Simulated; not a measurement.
The system is SiO2.

```
Si O
1.0
     3.97557    2.29530    2.61654
    -3.97557    2.29530    2.61654
     0.00000   -4.59060    2.61654
Si O
3 6
Direct
  0.28433 0.50000 0.71567
  0.50000 0.71567 0.28433
  0.71567 0.28433 0.50000
  0.33352 0.66648 0.00000
  0.66648 0.00000 0.33352
  0.00000 0.33352 0.66648
  0.69051 0.50000 0.30949
  0.50000 0.30949 0.69051
  0.30949 0.69051 0.50000
```

The cell comes from a database or a generator and needn't be the stable form of this composition.

Base run:

| Quantity | Value |
| --- | --- |
| Program | unnamed code |
| Functional | PBEsol |
| Potentials or basis | all-electron LAPW, scalar-relativistic |
| Cutoff | 513 eV (chosen from the basis error) |
| Basis error allowed | 0.002 eV/atom |
| k mesh | 5 × 5 × 5 |
| Occupations | fermi-dirac, width 0.05 eV |
| Spin | no spin polarisation |

Its results: band gap on the k mesh 5.73 eV, indirect (least direct gap 5.75 eV); pressure 1.9 GPa; largest force 0.253 eV/Å.

The run is repeated on the same cell with these changes: functional from PBEsol to r2SCAN. What comes out?

Band gap on the k mesh 6.36 eV, indirect (least direct gap 6.38 eV); pressure 0.0 GPa; largest force 0.099 eV/Å.

r2SCAN gives the wider gap, since meta-GGAs in the generalised Kohn-Sham scheme recover part of the derivative discontinuity.

Wall-clock times with 9 atoms in the input: PBEsol band structure, 49 s; r2SCAN band structure, 51 s. They ran on 8 threads of Intel Xeon Platinum 8488C (Sapphire Rapids). The times give a sense of scale, and aren't a controlled comparison. The hosts were shared with other jobs. The program was a development build.
